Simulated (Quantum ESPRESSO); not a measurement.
# TaS2 (P-3m1) in Quantum ESPRESSO: settings compared, part 3 of 3

Quantum ESPRESSO 7.5. Earlier steps stand in the parts before.

## (5) Single point, revPBE+U, collinear spin, ferromagnetic start

File pw.in:

```
&CONTROL
  calculation = 'scf'
  prefix = 'pwscf'
  outdir = './tmp'
  pseudo_dir = './pseudo'
  tprnfor = .true.
  tstress = .true.
  disk_io = 'nowf'
/
&SYSTEM
  ibrav = 0
  nat = 3
  ntyp = 2
  ecutwfc = 132
  nbnd = 31
  input_dft = 'revpbe'
  occupations = 'smearing'
  smearing = 'gaussian'
  degauss = 0.00367493
  nspin = 2
  starting_magnetization(1) = 0.037
  starting_magnetization(2) = 0
/
&ELECTRONS
  conv_thr = 1.2d-07
  electron_maxstep = 100
  mixing_beta = 0.7
  mixing_ndim = 20
/
ATOMIC_SPECIES
Ta   180.9479 Ta.upf
S     32.0600 S.upf
CELL_PARAMETERS angstrom
   3.3500014000    0.0000000000    0.0000000000
  -1.6750007000    2.9011863100    0.0000000000
   0.0000000000    0.0000000000    5.8599987400
ATOMIC_POSITIONS crystal
Ta     0.0000000000    0.0000000000    0.0000000000
S      0.3333333333    0.6666666667    0.2500000000
S      0.6666666667    0.3333333333    0.7500000000
K_POINTS automatic
7 7 3 0 0 0
HUBBARD {ortho-atomic}
U Ta-5d 6.0
```

Potentials or basis: PseudoDojo 0.4.1 SR LDA stringent.

Run with:

```sh
> OMP_NUM_THREADS=1 mpirun -n 2 pw.x -nk 2 -in pw.in > pw.out
```

pw.out:

```text
This program is part of the open-source Quantum ESPRESSO suite
     for quantum simulation of materials; please cite
         "P. Giannozzi et al., J. Phys.:Condens. Matter 21 395502 (2009);
         "P. Giannozzi et al., J. Phys.:Condens. Matter 29 465901 (2017);
         "P. Giannozzi et al., J. Chem. Phys. 152 154105 (2020);
     in publications or presentations arising from this work. More details at

     IMPORTANT: XC functional enforced from input :
     Exchange-correlation= REVPBE
                           (   1   4   4   4   0   0   0)
     Any further DFT definition will be discarded
     Please, verify this is what you really want

     Message from routine setup:
[... 7 lines left out ...]
     --------------------
     sticks:   dense  smooth     PW     G-vecs:    dense   smooth      PW
     Sum        1459    1459    409                78723    78723   11515

     Using Slab Decomposition

     bravais-lattice index     =            0
     lattice parameter (alat)  =       6.3306  a.u.
     unit-cell volume          =     384.3392 (a.u.)^3
     number of atoms/cell      =            3
     number of atomic types    =            2
     number of electrons       =        39.00
     number of Kohn-Sham states=           31
     kinetic-energy cutoff     =     132.0000  Ry
     charge density cutoff     =     528.0000  Ry
     scf convergence threshold =      1.2E-07
     mixing beta               =       0.7000
     number of iterations used =           20  plain     mixing
     Exchange-correlation= REVPBE
                           (   1   4   4   4   0   0   0)
     Hubbard projectors: ortho-atomic
     Hubbard parameters of DFT+U (Dudarev formulation) in eV:
     U(Ta-5d) =  6.0000

     Internal variables: lda_plus_u =T, lda_plus_u_kind = 0

     Internal variables: orbital_resolved =F, hub_pot_fix =F, apply_U = F

     celldm(1)=   6.330585  celldm(2)=   0.000000  celldm(3)=   0.000000
     celldm(4)=   0.000000  celldm(5)=   0.000000  celldm(6)=   0.000000

     crystal axes: (cart. coord. in units of alat)
               a(1) = (   1.000000   0.000000   0.000000 )
               a(2) = (  -0.500000   0.866025   0.000000 )
               a(3) = (   0.000000   0.000000   1.749253 )

     reciprocal axes: (cart. coord. in units 2 pi/alat)
               b(1) = (  1.000000  0.577350 -0.000000 )
               b(2) = (  0.000000  1.154701  0.000000 )
               b(3) = (  0.000000 -0.000000  0.571673 )

     PseudoPot. # 1 for Ta read from file:
     Ta.upf
     Pseudo is Norm-conserving + core correction, Zval = 27.0
     Generated using ONCVPSP code by D. R. Hamann
     Using radial grid of 1432 points,  8 beta functions with:
                l(1) =   0
                l(2) =   0
                l(3) =   1
                l(4) =   1
                l(5) =   2
                l(6) =   2
                l(7) =   3
                l(8) =   3

     PseudoPot. # 2 for S  read from file:
     S.upf
     Pseudo is Norm-conserving + core correction, Zval =  6.0
     Generated using ONCVPSP code by D. R. Hamann
     Using radial grid of 1132 points,  6 beta functions with:
                l(1) =   0
                l(2) =   0
                l(3) =   1
                l(4) =   1
                l(5) =   2
                l(6) =   2

     atomic species   valence    mass     pseudopotential
     Ta               27.00   180.94790     Ta( 1.00)
     S                 6.00    32.06000     S ( 1.00)

     Starting magnetic structure
     atomic species   magnetization
     Ta              0.037
     S               0.000

[... 89 lines left out ...]
     ethr =  1.00E-02,  avg # of iterations =  6.7

     =================== HUBBARD OCCUPATIONS ===================
     ------------------------ ATOM    1 ------------------------
     Tr[ns(  1)] (up, down, total) =   2.19114  0.84265  3.03380
     Atomic magnetic moment for atom   1 =   1.34849
     SPIN  1
     eigenvalues:
       0.392  0.392  0.450  0.479  0.479
     eigenvectors (columns):
      -0.000  0.000 -1.000 -0.000 -0.000
       0.372  0.443 -0.000 -0.648  0.496
       0.443 -0.372 -0.000 -0.496 -0.648
       0.624 -0.525 -0.000  0.351  0.459
[... 10 lines left out ...]
     eigenvectors (columns):
       1.000 -0.000  0.000 -0.000  0.000
       0.000  0.335 -0.469 -0.735 -0.357
       0.000  0.469  0.335 -0.357  0.735
      -0.000 -0.665 -0.475 -0.252  0.519
      -0.000 -0.475  0.665 -0.519 -0.252
     occupation matrix ns (before diag.):
       0.105  0.000  0.000  0.000  0.000
       0.000  0.210  0.000 -0.000  0.071
       0.000  0.000  0.210  0.071  0.000
       0.000 -0.000  0.071  0.159 -0.000
       0.000  0.071  0.000 -0.000  0.159

     Number of occupied Hubbard levels =    3.0338

     Threshold (ethr) on eigenvalues was too large:
     Diagonalizing with lowered threshold

     Davidson diagonalization with overlap
     ethr =  8.65E-04,  avg # of iterations =  1.3

     total energy              =    -693.66239547 Ry
     estimated scf accuracy    <       0.33827711 Ry
[... 254 lines left out ...]
     iteration # 27     ecut=   132.00 Ry     beta= 0.70
     Davidson diagonalization with overlap
     ethr =  2.63E-09,  avg # of iterations =  1.8

     Magnetic moment per site  (integrated on atomic sphere of radius R)
     atom   1 (R=0.299)  charge= 23.3692  magn=  0.5856
     atom   2 (R=0.299)  charge=  4.3504  magn= -0.0301
     atom   3 (R=0.299)  charge=  4.3504  magn= -0.0301

     End of self-consistent calculation

     =================== HUBBARD OCCUPATIONS ===================
     ------------------------ ATOM    1 ------------------------
     Tr[ns(  1)] (up, down, total) =   2.31483  1.25774  3.57257
     Atomic magnetic moment for atom   1 =   1.05709
     SPIN  1
     eigenvalues:
       0.290  0.290  0.433  0.433  0.868
     eigenvectors (columns):
      -0.000 -0.000  0.000  0.000  1.000
      -0.241 -0.376 -0.888  0.112  0.000
      -0.376  0.241 -0.112 -0.888  0.000
       0.753 -0.483 -0.056 -0.443  0.000
       0.483  0.753 -0.443  0.056  0.000
     occupation matrix ns (before diag.):
       0.868  0.000  0.000  0.000  0.000
       0.000  0.405  0.000 -0.000  0.057
[... 6 lines left out ...]
     eigenvectors (columns):
       1.000 -0.000  0.000 -0.000  0.000
       0.000  0.351 -0.493 -0.681 -0.411
      -0.000  0.493  0.351 -0.411  0.681
      -0.000 -0.648 -0.462 -0.313  0.518
      -0.000 -0.462  0.648 -0.518 -0.313
     occupation matrix ns (before diag.):
       0.134  0.000  0.000  0.000  0.000
       0.000  0.312  0.000 -0.000  0.111
       0.000  0.000  0.312  0.111  0.000
       0.000 -0.000  0.111  0.250 -0.000
       0.000  0.111  0.000 -0.000  0.250

     Number of occupied Hubbard levels =    3.5726

 ------ SPIN UP ------------

          k = 0.0000 0.0000 0.0000 (  9899 PWs)   bands (ev):

   -57.1993 -23.5892 -23.5892 -23.4463  -9.5192  -9.4845  -9.3008  -9.3008
    -9.1774  -9.1774  -9.1444  -2.8550  -0.6223   4.2927   8.1387   8.1387
    10.8407  11.0017  11.5793  11.5793  12.8764  12.8764  16.4964  16.4964
    17.2692  17.7572  21.1497  21.1497  23.8069  24.4703  25.8079
[... 122 lines left out ...]
   -57.1766 -23.8753 -23.6556 -23.3909  -9.5038  -9.5006  -9.3046  -9.2933
    -9.1850  -9.1788  -9.1350  -1.0252  -0.4404   5.6022   7.1135   7.3660
     8.2273   9.2311  10.2103  10.8084  14.0345  15.2082  16.9811  17.1124
    18.1797  18.7711  19.6266  22.0904  22.5796  23.4872  25.2979

          k =-0.1429 0.4124-0.1906 (  9838 PWs)   bands (ev):

   -57.1793 -23.8294 -23.6732 -23.3952  -9.5050  -9.4994  -9.3030  -9.2952
    -9.1837  -9.1794  -9.1359  -0.9520  -0.7512   6.3268   6.9154   7.3360
     8.1229   8.9892   9.5922  11.7810  13.5928  14.9656  16.2557  17.8611
    18.8663  19.3725  20.6044  21.8783  22.1001  23.1859  24.6501

 ------ SPIN DOWN ----------

          k = 0.0000 0.0000 0.0000 (  9899 PWs)   bands (ev):

   -56.8907 -23.1964 -23.1964 -22.7120  -9.4109  -9.3802  -9.2464  -9.2464
    -9.0160  -9.0160  -8.9168  -2.7756  -0.6532   5.9769   8.4148   8.4148
    11.0360  11.5064  11.5064  14.2734  14.2734  14.6945  16.7267  16.7267
    17.6354  18.2325  21.2926  21.2926  24.1661  25.1432  26.2489
[... 122 lines left out ...]
   -56.8784 -23.4763 -23.2612 -22.6532  -9.3956  -9.3952  -9.2502  -9.2390
    -9.0231  -9.0175  -8.9100  -0.9750  -0.4600   6.0628   7.2372   8.5118
     8.5825   9.5130  10.2177  13.1065  16.2819  16.7239  17.4890  17.6730
    18.5579  19.3056  19.9665  22.3498  22.8268  23.7154  25.3583

          k =-0.1429 0.4124-0.1906 (  9838 PWs)   bands (ev):

   -56.8824 -23.4286 -23.2778 -22.6575  -9.3968  -9.3941  -9.2487  -9.2408
    -9.0219  -9.0180  -8.9106  -0.9278  -0.7310   6.7354   7.1361   8.3323
     8.8775   9.3180   9.6920  14.0594  15.2609  16.2477  17.3576  18.3584
    19.2161  19.7422  20.9143  22.0552  22.3847  23.4077  24.8437

     the Fermi energy is    12.5642 ev

!    total energy              =    -693.82149510 Ry
     estimated scf accuracy    <       0.00000004 Ry
     smearing contrib. (-TS)   =      -0.00000000 Ry
     internal energy E=F+TS    =    -693.82149510 Ry

     The total energy is F=E-TS. E is the sum of the following terms:
     one-electron contribution =    -583.53957129 Ry
     hartree contribution      =     324.10026627 Ry
     xc contribution           =    -118.37128446 Ry
     ewald contribution        =    -316.42724438 Ry
     Hubbard energy            =       0.41633876 Ry

     total magnetization       =     1.00 Bohr mag/cell
     absolute magnetization    =     1.25 Bohr mag/cell

     convergence has been achieved in  27 iterations

     Forces acting on atoms (cartesian axes, Ry/au):

     atom    1 type  1   force =     0.00000000   -0.00000000    0.00000000
     atom    2 type  2   force =     0.00000000   -0.00000000    0.05183672
     atom    3 type  2   force =     0.00000000    0.00000000   -0.05183672

     Total force =     0.073308     Total SCF correction =     0.000147

     Computing stress (Cartesian axis) and pressure

          total   stress  (Ry/bohr**3)                   (kbar)     P=      203.85
   0.00155029   0.00000000   0.00000000          228.05        0.00        0.00
  -0.00000000   0.00155029   0.00000000           -0.00      228.05        0.00
   0.00000000   0.00000000   0.00105663            0.00        0.00      155.44

=------------------------------------------------------------------------------=
   JOB DONE.
=------------------------------------------------------------------------------=
```

Run time: 4.5 min. Hardware: 2 MPI ranks of Arm Neoverse V2, shared host; peak memory 0.8 GiB.

Results:

- Free energy: -9439.9223 eV
- Pressure: 20.4 GPa
- Largest force: 1.333 eV/Å
- Band gap on the k mesh: 0.83 eV, indirect (least direct gap 0.97 eV)
- Net moment: 1.00 μB per cell
- Absolute moment: 1.25 μB per cell
- Site moments: Ta +0.59; S -0.03 μB
- Valence electrons inside the program's atomic spheres: Ta 23.37; S 4.35

Forces in eV/Å, atoms in the order of the input:
```
Ta   0.000  0.000  0.000
S    0.000  0.000  1.333
S    0.000  0.000 -1.333
```

Stress tensor (GPa, compression positive):
```
22.81  0.00  0.00
 0.00 22.81  0.00
 0.00  0.00 15.54
```

Eigenvalues of the final occupation matrices:
```tsv
site	spin	trace	eigenvalues
Ta 1 5d	1	2.31	0.29 0.29 0.43 0.43 0.87
Ta 1 5d	2	1.26	0.13 0.17 0.17 0.40 0.40
```

Caveat: the potentials were made for another functional, which shifts forces and pressure; spin-orbit coupling is left out, which moves the levels of the heavy elements; an odd mesh through Γ misses points on the zone boundary, where band edges often lie; this functional lacks dispersion, which binds the layers, so the pressure and a relaxed spacing across them are unreliable.

## (6) Single point, RPBE+U, collinear spin, ferromagnetic start

pw.in, as its differences from that of step 5:

```diff
@@ -7,3 +7,3 @@
   tstress = .true.
-  disk_io = 'nowf'
+  disk_io = 'low'
 /
@@ -11,2 +11,3 @@
   ibrav = 0
+  celldm(1) = 8
   nat = 3
@@ -15,3 +16,3 @@
   nbnd = 31
-  input_dft = 'revpbe'
+  input_dft = 'rpbe'
   occupations = 'smearing'
@@ -32,6 +33,6 @@
 S     32.0600 S.upf
-CELL_PARAMETERS angstrom
-   3.3500014000    0.0000000000    0.0000000000
-  -1.6750007000    2.9011863100    0.0000000000
-   0.0000000000    0.0000000000    5.8599987400
+CELL_PARAMETERS alat
+  0.7913231453891   0.0000000000000   0.0000000000000
+ -0.3956615726946   0.6853059453017   0.0000000000000
+  0.0000000000000   0.0000000000000   1.3842240886565
 ATOMIC_POSITIONS crystal
```

File pp_density.in:

```
&INPUTPP
  prefix = 'pwscf'
  outdir = './tmp'
  filplot = 'density.dat'
  plot_num = 0
/
&PLOT
  nfile = 1
  filepp(1) = 'density.dat'
  iflag = 3
  output_format = 6
  fileout = 'density.cube'
/
```

File pp_potential.in:

```
&INPUTPP
  prefix = 'pwscf'
  outdir = './tmp'
  filplot = 'potential.dat'
  plot_num = 11
/
&PLOT
  nfile = 1
  filepp(1) = 'potential.dat'
  iflag = 3
  output_format = 6
  fileout = 'potential.cube'
/
```

File pp_spin.in:

```
&INPUTPP
  prefix = 'pwscf'
  outdir = './tmp'
  filplot = 'spin.dat'
  plot_num = 6
/
&PLOT
  nfile = 1
  filepp(1) = 'spin.dat'
  iflag = 3
  output_format = 6
  fileout = 'spin.cube'
/
```

File pp_elf.in:

```
&INPUTPP
  prefix = 'pwscf'
  outdir = './tmp'
  filplot = 'elf.dat'
  plot_num = 8
/
&PLOT
  nfile = 1
  filepp(1) = 'elf.dat'
  iflag = 3
  output_format = 6
  fileout = 'elf.cube'
/
```

Potentials or basis: PseudoDojo 0.4.1 SR LDA stringent.

Run with:

```sh
> OMP_NUM_THREADS=1 mpirun -n 2 pw.x -nk 2 -in pw.in > pw.out
> OMP_NUM_THREADS=1 mpirun -n 1 pp.x -in pp_density.in > pp_density.out
> OMP_NUM_THREADS=1 mpirun -n 1 pp.x -in pp_potential.in > pp_potential.out
> OMP_NUM_THREADS=1 mpirun -n 1 pp.x -in pp_spin.in > pp_spin.out
> OMP_NUM_THREADS=1 mpirun -n 1 pp.x -in pp_elf.in > pp_elf.out
```

Wall time 7.9 min (2 MPI ranks of Arm Neoverse V2, shared host); peak memory 0.8 GiB.

The run converged. Its results:

* Free energy: -9440.5636 eV
* Pressure: 21.2 GPa
* Largest force: 1.352 eV/Å
* Band gap on the k mesh: 0.85 eV, indirect (least direct gap 1.00 eV)
* Net moment: 1.00 μB per cell
* Absolute moment: 1.25 μB per cell
* Site moments: Ta +0.59; S -0.03 μB
* Valence electrons inside the program's atomic spheres: Ta 23.37; S 4.36

Forces in eV/Å, atoms in the order of the input:
```
Ta   0.000  0.000  0.000
S    0.000  0.000  1.352
S    0.000  0.000 -1.352
```

Stress tensor (GPa, compression positive):
```
23.65  0.00  0.00
 0.00 23.65  0.00
 0.00  0.00 16.18
```

Levels at points of the mesh, in eV from the valence-band top:
Spin up:
| k point | band 17 | band 18 | band 19 | band 20 | band 21 | band 22 | band 23 | band 24 |
| --- | --- | --- | --- | --- | --- | --- | --- | --- |
| (0.00, 0.00, 0.00) | -1.19 | -1.03 | -0.45 | -0.45 | 0.87 | 0.87 | 4.47 | 4.47 |
Spin down:
```
           k point  band 17  band 18  band 19  band 20  band 21  band 22
(0.00, 0.00, 0.00)    -1.00    -0.53    -0.53     2.28     2.28     2.70
```

Eigenvalues of the final occupation matrices:
```tsv
site	spin	trace	eigenvalues
Ta 1 5d	1	2.31	0.29 0.29 0.43 0.43 0.87
Ta 1 5d	2	1.25	0.13 0.16 0.16 0.40 0.40
```

Caveat: the potentials were made for another functional, which shifts forces and pressure; spin-orbit coupling is left out, which moves the levels of the heavy elements; an odd mesh through Γ misses points on the zone boundary, where band edges often lie; this functional lacks dispersion, which binds the layers, so the pressure and a relaxed spacing across them are unreliable.

## (7) Summary

| level | form of the LDA correlation | gap on the mesh (eV) | pressure (GPa) | moment (μB) | largest force (eV/Å) |
| --- | --- | --- | --- | --- | --- |
| LDA+U | PW92 | 0.47 | 10.1 | 1.00 | 0.90 |
| PBEsol+U | - | 0.59 | 13.2 | 1.00 | 1.07 |
| PBE+U | - | 0.76 | 18.3 | 1.00 | 1.29 |
| revPBE+U | - | 0.83 | 20.4 | 1.00 | 1.33 |
| RPBE+U | - | 0.85 | 21.2 | 1.00 | 1.35 |

Alike in all rows: task single point; potentials or basis PseudoDojo 0.4.1 SR LDA stringent; spin collinear, ferromagnetic start; Ta d U = 6 eV; cell as given; k mesh 7 × 7 × 3; cutoff (eV) 1796; smearing gaussian 0.05 eV.

On the cell as given the gap runs from 0.47 eV (LDA+U) to 0.85 eV (RPBE+U). The pressure there spans 10.1 GPa (LDA+U) to 21.2 GPa (RPBE+U); a positive pressure means that this level wants a larger cell, a negative one a smaller.

Caveats: spin-orbit coupling is left out, which moves the levels of the heavy elements; an odd mesh through Γ misses points on the zone boundary, where band edges often lie; the potentials were made for another functional, which shifts forces and pressure (some runs); this functional lacks dispersion, which binds the layers, so the pressure and a relaxed spacing across them are unreliable (some runs).

Total energies depend on the potentials used, so only differences within one code and one set of settings carry meaning.
